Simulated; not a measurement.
Crystal: InTe.

```xyz
2
Lattice="0.0000 3.0800 3.0800 3.0800 0.0000 3.0800 3.0800 3.0800 0.0000" Properties=species:S:1:pos:R:3 pbc="T T T"
Te    3.0800    3.0800    3.0800
In    0.0000    0.0000    0.0000
```

```yaml
Program: an electronic-structure code
Task: relaxation of cell and atoms
Functional: BLYP
Dispersion: D4
Potentials_or_basis: all-electron LAPW, scalar-relativistic
Basis_error_allowed: 0.001 eV/atom
k_mesh: 8 × 8 × 8
Occupations: fermi-dirac, width 0.05 eV
Spin: no spin polarisation
```

At the start: volume 29.22 Å³/atom.

Q: Where does the relaxation end?

A: Over 5 steps the energy falls by 12.4 meV/atom and the volume is 30.85 Å³/atom (+5.6 %); space group Fm-3m (No. 225, to 0.05 Å).

Step by step:
```tsv
step	energy change (eV)	largest force (eV/Å)	volume (Å³)
1	0.0000	0.0000	58.44
2	-0.0224	0.0000	62.79
3	-0.0247	0.0000	61.82
4	-0.0247	0.0000	61.71
5	-0.0247	0.0000	61.71
```

Final structure:
```cif
data_structure
_symmetry_space_group_name_H-M 'P 1'
_symmetry_Int_Tables_number 1
_cell_length_a 4.4356
_cell_length_b 4.4356
_cell_length_c 4.4356
_cell_angle_alpha 60.000
_cell_angle_beta 60.000
_cell_angle_gamma 60.000
_cell_volume 61.71
loop_
_atom_site_label
_atom_site_type_symbol
_atom_site_fract_x
_atom_site_fract_y
_atom_site_fract_z
_atom_site_occupancy
Te1 Te 0.50000 0.50000 0.50000 1
In1 In 0.00000 0.00000 0.00000 1
```

Time and hardware: the BLYP+D4 cell relaxation behind this (2 atoms in its input) took 29 s (wall time) on one thread of Arm Neoverse V2, with a peak memory of 0.33 GiB. Command: `dft run input.yaml --threads 1 --pin off --max-ram 3072MiB --backend cpu --events-out ev --progress --plain --runs-dir out`. The host was shared, and the program was a development build.
